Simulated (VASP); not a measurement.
Crystal: Sn2Pt.

```
Sn Pt
1.0
     0.00000    3.21250    3.21250
     3.21250    0.00000    3.21250
     3.21250    3.21250    0.00000
Sn Pt
2 1
Cartesian
  1.6062 1.6062 1.6062
  4.8187 4.8187 4.8187
  0.0000 0.0000 0.0000
```

| Quantity | Value |
| --- | --- |
| Program | VASP 6.6.1 |
| Task | relaxation of cell and atoms |
| Functional | PBE |
| Potentials or basis | VASP PAW PBE potentials, release 64 (Sn_d, Pt) |
| Cutoff | 600 eV |
| k mesh | 12 × 12 × 12 |
| Occupations | gaussian, width 0.1 eV |
| Spin | no spin polarisation |

At the start: pressure 6.3 GPa; volume 22.10 Å³/atom.

Problem. How do energy, volume and symmetry change on relaxing?

Solution. Over 16 steps the energy falls by 24.8 meV/atom and the volume is 23.43 Å³/atom (+6.0 %); space group Fm-3m (No. 225, to 0.05 Å).

Step by step:
```csv
step,energy change (eV),largest force (eV/Å),pressure (GPa),volume (Å³)
1,0.0000,0.0000,6.33,66.31
2,0.0049,0.0000,-5.02,75.05
3,-0.0744,0.0000,-0.08,70.37
4,-0.0744,0.0000,0.04,70.29
5,-0.0744,0.0000,0.04,70.29
6,-0.0744,0.0000,0.05,70.29
7,-0.0744,0.0000,0.04,70.29
8,-0.0744,0.0000,0.04,70.29
9,-0.0744,0.0000,0.04,70.29
10,-0.0744,0.0000,0.04,70.29
11,-0.0744,0.0000,0.04,70.29
12,-0.0744,0.0000,0.04,70.29
13,-0.0744,0.0000,0.04,70.29
14,-0.0744,0.0000,0.04,70.29
15,-0.0744,0.0000,0.04,70.29
16,-0.0744,0.0000,0.03,70.29
```

Final structure:
```cif
data_structure
_symmetry_space_group_name_H-M 'P 1'
_symmetry_Int_Tables_number 1
_cell_length_a 4.6324
_cell_length_b 4.6324
_cell_length_c 4.6324
_cell_angle_alpha 60.000
_cell_angle_beta 60.000
_cell_angle_gamma 60.000
_cell_volume 70.29
loop_
_atom_site_label
_atom_site_type_symbol
_atom_site_fract_x
_atom_site_fract_y
_atom_site_fract_z
_atom_site_occupancy
Sn1 Sn 0.25000 0.25000 0.25000 1
Sn2 Sn 0.75000 0.75000 0.75000 1
Pt1 Pt 0.00000 0.00000 0.00000 1
```

Time and hardware: the PBE cell relaxation behind this (3 atoms in its input) needed 7.9 min (wall time) on one MPI rank of AMD EPYC 9R45 (Zen 5). The command was `mpirun -np 1 vasp_std > vasp.out`. The host was shared with other jobs, which can slow a run.
